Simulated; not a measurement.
**MnPd (P4/mmm): free moments**

Theory: DFT, PBEsol, all-electron LAPW, scalar-relativistic.

Command: `dft run input.yaml --threads 1 --pin off --max-ram 3072MiB --backend cpu --events-out ev --progress --plain --runs-dir out`

```yaml
crystal:
  lattice:
    - [2.877, 0.0, 0.0]
    - [0.0, 2.877, 0.0]
    - [0.0, 0.0, 3.585]
  atoms:
    - { symbol: Mn, position: [0.0, 0.0, 0.0], spin: 4.0 }
    - { symbol: Pd, position: [0.5, 0.5, 0.5] }
magnetization:
  spin_polarized: true
kpoints:
  mp_grid: { grid: [10, 10, 8] }
scf:
  occupations: { method: fermi_dirac, width: 0.1 }
  lower_state_search: "off"
hamiltonian:
  xc: pbesol
  pseudopotentials: { kind: all_electron, lapw: { basis_error: 0.001 } }
output:
  forces: true
  stress: true
  eigenvalues: false
  populations: true
```

The program prints:

```
settings of this run that can trade accuracy for cost: output.eigenvalues: false. Do not mix this run's numbers with those of runs without the same settings; the input reference describes each key
Mn: projections on atomic orbitals take those of the free atom 1s2 2s2 2p6 3s2 3p6 3d5 4s2, of charge +0.00 (hamiltonian.pseudopotentials.projection_atoms)
Pd: projections on atomic orbitals take those of the free atom 1s2 2s2 2p6 3s2 3p6 3d10 4s2 4p6 4d10, of charge +0.00 (hamiltonian.pseudopotentials.projection_atoms)
LAPW: plane waves up to 8.287 Å⁻¹, error target 1.0e-3 eV per atom; small_component_spin mean_spin; Mn in spheres of 1.324 Å, 15 of its electrons in bands, Dirac shells []; Pd in spheres of 1.388 Å, 28 of its electrons in bands, Dirac shells [] (how accurate: hamiltonian.pseudopotentials.lapw.basis_error, Limitations)
Engine: dft
Pseudopotentials: kind: all_electron
Pseudopotential: Mn, LAPW, valence charge 15, lapw/all_electron/scalar/gaussian/Mn, Koelling and Harmon's equation, gaussian nucleus
Pseudopotential: Pd, LAPW, valence charge 28, lapw/all_electron/scalar/gaussian/Pd, Koelling and Harmon's equation, gaussian nucleus
Functional definition: PBEsol
  exchange = pbesol_x
  correlation = pbesol_c
Crystal: 2 atoms, lattice volume = 29.674 Å³
Basis set: ecut = 261.6225486397077 eV, 285 PW (Γ), exchange–correlation at level 2
Bands: 29, of which v1, the nominal top of the filled ones, is band 22 counted from 1 (21 counted from 0)
Symmetry: 16 space group operations
Space group: P4/mmm (ITA 123), of the structure as read, at distance tolerance 3.1e-5 Å
Magnetic group: BNS 123.339 (UNI 999), of the structure as read, at distance tolerance 3.1e-5 Å
k-points: 105 of 800
Non-local potential: Mn, projectors of the file, none
Non-local potential: Pd, projectors of the file, none
Initial density: superposition of atomic densities (chi_scale 0.1, normalization cell)
Starting moments: Σ|m| = 4 μB on 1 of 2 sites
Initial wavefunctions: plane waves of lowest kinetic energy (no species holds an atomic orbital)
Functional: x = pbesol(κ = 0.804, μ = 0.12345679012345678), c = pbesol(β = 0.046)
iter 1 solved again at ethr=8.43e-2 eV; its pass at ethr=1.00e-1 eV (dr2=3.63e1 eV) is discarded
SCF iter   1: F=—  HF=-168745.479337 eV  |F-HF|=—  |Δ(HF+E_count)|=         —  Δρ=1.69e-1 (↑9.38e-2 ↓1.69e-1)  dr2=3.63e1  dr2_m=9.62e-1  M=1.798 μB ∫|m|=1.940 μB  β_m=0.30  ethr=8.43e-2  ⟨swp⟩=2.0  Hψ=37130  notcnv=0
preconditioner: auto → Kerker (q_TF=auto, 2.902 Å⁻¹)  [metal: Δε(μ)=0.003 eV  Ē_g=9.559 eV  σ=0.100 eV  W_gap=0.01  n_scr=14 (ndim 8)  ℏωp=28.1 eV  f_vac=0.000  D(μ)=3.41/eV (n_scr^D=40)]
spin=Collinear: Kerker preconditioning applied to the charge; magnetization (m = ρ↑ − ρ↓) channel mixes plain (no charge-response kernel on spin).
SCF iter   2: F=—  HF=-168756.031311 eV  |F-HF|=—  |Δ(HF+E_count)|=    1.06e1  Δρ=1.37e-1 (↑1.37e-1 ↓6.73e-2)  dr2=1.97e1  dr2_m=6.46e-1  M=1.603 μB ∫|m|=1.674 μB  β_m=0.30  ethr=8.43e-2  ⟨swp⟩=2.0  Hψ=17228  notcnv=0
iter 3 solved again at ethr=2.54e-3 eV; its pass at ethr=4.58e-2 eV (dr2=1.09e0 eV) is discarded
[...]
the basis was enlarged: its passes take 659.0 KiB over the memory plan, 2 of 2 planned eigensolver slots
[...]
SCF iter   9: F=—  HF=-168738.690560 eV  |F-HF|=—  |Δ(HF+E_count)|=   1.81e-4  Δρ=1.03e-3 (↑1.03e-3 ↓8.50e-4)  dr2=1.09e-3  dr2_m=8.09e-5  M=4.331 μB ∫|m|=4.404 μB  β_m=0.32  ethr=5.01e-6  ⟨swp⟩=2.0  Hψ=16889  notcnv=0
SCF iter  10: F=—  HF=-168738.690789 eV  |F-HF|=—  |Δ(HF+E_count)|=   2.29e-4  Δρ=3.39e-4 (↑3.39e-4 ↓3.27e-4)  dr2=2.39e-4  dr2_m=5.35e-8  M=4.335 μB ∫|m|=4.409 μB  β_m=0.57  ethr=2.54e-6  ⟨swp⟩=2.0  Hψ=16795  notcnv=0
SCF iter  11: F=—  HF=-168738.690771 eV  |F-HF|=—  |Δ(HF+E_count)|=   1.73e-5  Δρ=1.98e-4 (↑1.98e-4 ↓1.86e-4)  dr2=8.03e-5  dr2_m=2.43e-8  M=4.335 μB ∫|m|=4.410 μB  β_m=0.79  ethr=5.55e-7  ⟨swp⟩=2.0  Hψ=16907  notcnv=0
SCF iter  12: F=—  HF=-168738.690767 eV  |F-HF|=—  |Δ(HF+E_count)|=   4.40e-6  Δρ=1.69e-5 (↑1.46e-5 ↓1.69e-5)  dr2=1.59e-7  dr2_m=1.11e-8  M=4.336 μB ∫|m|=4.410 μB  β_m=0.87  ethr=1.87e-7  ⟨swp⟩=2.0  Hψ=16908  notcnv=0
SCF iter  13: F=—  HF=-168738.690767 eV  |F-HF|=—  |Δ(HF+E_count)|=   5.10e-7  Δρ=1.34e-5 (↑1.13e-5 ↓1.34e-5)  dr2=3.55e-7  dr2_m=4.84e-10  M=4.336 μB ∫|m|=4.410 μB  β_m=0.85  ethr=3.69e-10  ⟨swp⟩=2.7  Hψ=17145  notcnv=0
SCF iter  14: F=-168738.690766 eV  HF=-168738.690767 eV  |F-HF|=1.99e-8  |Δ(HF+E_count)|=   8.52e-8  Δρ=4.47e-6 (↑4.41e-6 ↓4.47e-6)  dr2=3.55e-8  dr2_m=8.40e-12  M=4.336 μB ∫|m|=4.410 μB  ethr=3.69e-10  ⟨swp⟩=2.0  Hψ=16908  notcnv=0
SCF 1 converged in 14 iterations: F = -168738.690766 eV  dr2 = 3.55e-8
SCF converged after 14 iterations
Magnetization: 4.3358 μB (23.6679 up, 19.3321 down)
Absolute magnetization: 4.4100 μB (∫|ρ↑−ρ↓|)
Spin contamination: 0.0853 ħ² per cell (⟨S²⟩ above its minimum at these occupations)
Per-site moments (μB) at R_I (Å): [(3.9283968433312957, 1.3237959981071281), (0.35134472583916576, 1.3875911986806397)]
Free energy (F): -168738.690766 eV
Harris-Foulkes:  -168738.690767 eV  (|F-HF|=1.99e-8)
Internal energy: -168738.658917 eV  (E = F + TS)
E sigma→0 (E₀):  -168738.674842 eV
Entropy (-TS):   -0.031850 eV (-15.925 meV/atom)
Fermi energy:    18.241596 eV
--- Per-component energies (eV) ---
  E_band       = -3429.774076
  E_kinetic    = 175108.055835
  E_xc         = -5249.447131
  E_electrostatic = -338597.267620  (all electrons and nuclei)
  E_smearing   = -0.031850  (= −TS)
  E_closure    = 0.000000  (closes the sum)
  E_atoms      = -168724.008830  (free atoms, spherical and without spin; not in F)
  Σ components = -168738.690766   (vs F -168738.690766, Δ=0.00e0)
  Basis errors (estimates in eV, not in F): energy 2.7e-4 per atom: plane waves 2.1e-4 (1.1e-4 summed), levels above the bands 2.8e-37, relativity 1.8e-8, radial functions 5.8e-5, core shells 4.2e-8; eigenvalues (radial functions only) 3.2e-6; not estimated: angular momenta, meshes, grids; target (lapw.basis_error) 1.0e-3; muffin-tin radii Mn 1.324 Å, Pd 1.388 Å
--- Forces (eV/Å), atoms counted from 1 ---
  atom   1  Mn     0.00000000     0.00000000     0.00000000
  atom   2  Pd     0.00000000    -0.00000000     0.00000000
  max |Σ_I F_I| component: 1.50e-30 eV/Å
--- Stress (GPa, compression-positive) ---
       -3.822203       0.000000       0.000000
        0.000000      -3.822203       0.000000
        0.000000       0.000000      -7.079594
  P = ⅓ Tr σ = -4.9080 GPa (-49.080 kbar)
--- Löwdin populations: 2 sites ---
  site symbol       q [e]    m [muB]
     0     Mn     24.9256     4.0716
     1     Pd     45.4109     0.3317
  spilling = 0.009345 (of n_electrons = 71.000000)
settings of this run that can trade accuracy for cost: output.eigenvalues: false. Do not mix this run's numbers with those of runs without the same settings; the input reference describes each key
```

populations.tsv:

```
# site	symbol	l	j	q_up	q_dn
# orbitals = lowdin
# n_electrons = 71.000000
# spilling = 0.009345
# projection_atom_Mn: 1s2 2s2 2p6 3s2 3p6 3d5 4s2
# projection_atom_Pd: 1s2 2s2 2p6 3s2 3p6 3d10 4s2 4p6 4d10
0	Mn	0_1S	-	0.999997	0.999997
0	Mn	0_2S	-	0.999854	0.999869
0	Mn	0_3S	-	0.996494	0.996851
0	Mn	0_4S	-	0.650717	0.645515
0	Mn	1_2P	-	2.999993	2.999999
0	Mn	1_3P	-	2.999677	2.999298
0	Mn	2_3D	-	4.851839	0.785456
1	Pd	0_1S	-	1.000000	1.000000
1	Pd	0_2S	-	0.999997	0.999996
1	Pd	0_3S	-	0.999958	0.999938
1	Pd	0_4S	-	0.999247	0.998873
1	Pd	1_2P	-	3.000000	3.000000
1	Pd	1_3P	-	2.999993	2.999988
1	Pd	1_4P	-	2.998981	2.998000
1	Pd	2_3D	-	4.999998	4.999997
1	Pd	2_4D	-	4.873130	4.542842
```

Site moments (μB): Mn1 3.93, Pd2 0.35. Cell moment 4.34 μB.

The magnetic group in the log treats spin as a scalar label, without spin–orbit coupling.

The runs typed with the search for lower states off end where their start leads. None of this fixes the real material's magnetic order: only patterns that fit the cell were computed, at zero temperature, with a functional that can overstate moments.

It took 66 s on 1 thread of Arm Neoverse V1 (shared host), peak memory 0.74 GiB.
